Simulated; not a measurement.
What does this script print? It uses the Python package of the program (0.2.0).

Contents of `sr2femono5.yaml`:
```yaml
crystal:
  lattice:
    - [3.969914, -3.962025, 0.0]
    - [3.969914, 3.962025, 0.0]
    - [-3.961403, 0.0, 4.120577]
  atoms:
    - { symbol: Sr, position: [0.229128, 0.729322, 0.46047] }
    - { symbol: Sr, position: [0.729322, 0.229128, 0.46047] }
    - { symbol: Fe, position: [0.487108, 0.487108, 0.973561], spin: 3.5 }
    - { symbol: Mo, position: [0.977532, 0.977532, 0.956213] }
    - { symbol: "N", position: [0.758374, 0.758374, 0.526191] }
    - { symbol: O, position: [0.258693, 0.767102, 0.026092] }
    - { symbol: O, position: [0.767102, 0.258693, 0.026092] }
    - { symbol: O, position: [0.266041, 0.266041, 0.517959] }
    - { symbol: O, position: [0.773569, 0.773569, 0.037847] }
    - { symbol: O, position: [0.25313, 0.25313, 0.015104] }
magnetization:
  spin_polarized: true
kpoints:
  mp_grid: { grid: [5, 5, 6] }
hamiltonian:
  xc: lda
  pseudopotentials: { kind: paw, source: jth }
scf:
  occupations: { method: cold, width: 0.1 }
output:
  forces: true
  stress: true
elastic:
  mode: relaxed_ion
```

The script, `sr2femono5.py`:
```python
"""Turn an input file for Sr2FeMoNO5 into a chain of calls."""

import dft as az

base = az.Calculation.from_yaml("sr2femono5.yaml")
print(base.to_python())
```

```console
$ python sr2femono5.py
(
    az.Lattice.of(((3.969914, -3.962025, 0.0), (3.969914, 3.962025, 0.0), (-3.961403, 0.0, 4.120577)))
    .atom("Sr", (0.229128, 0.729322, 0.46047))
    .atom("Sr", (0.729322, 0.229128, 0.46047))
    .atom("Fe", (0.487108, 0.487108, 0.973561), moment=3.5)
    .atom("Mo", (0.977532, 0.977532, 0.956213))
    .atom("N", (0.758374, 0.758374, 0.526191))
    .atom("O", (0.258693, 0.767102, 0.026092))
    .atom("O", (0.767102, 0.258693, 0.026092))
    .atom("O", (0.266041, 0.266041, 0.517959))
    .atom("O", (0.773569, 0.773569, 0.037847))
    .atom("O", (0.25313, 0.25313, 0.015104))
    .calculation()
    .kpoints(5, 5, 6)
    .functional("lda")
    .pseudopotentials(kind="paw", source="jth")
    .spin("collinear")
    .occupations(method="cold", width=0.1)
    .elastic(mode="relaxed_ion")
    .forces()
    .stress()
)
```

The input is only written out: it wasn't run, and its settings aren't tested. The structure comes from a database and needn't be a stable phase.

Cost: the run behind this (10 atoms in its input) needed 1.6 s on one thread of Intel Xeon at 2.3 GHz. The host was shared, so the time is rough. The program was a development build.
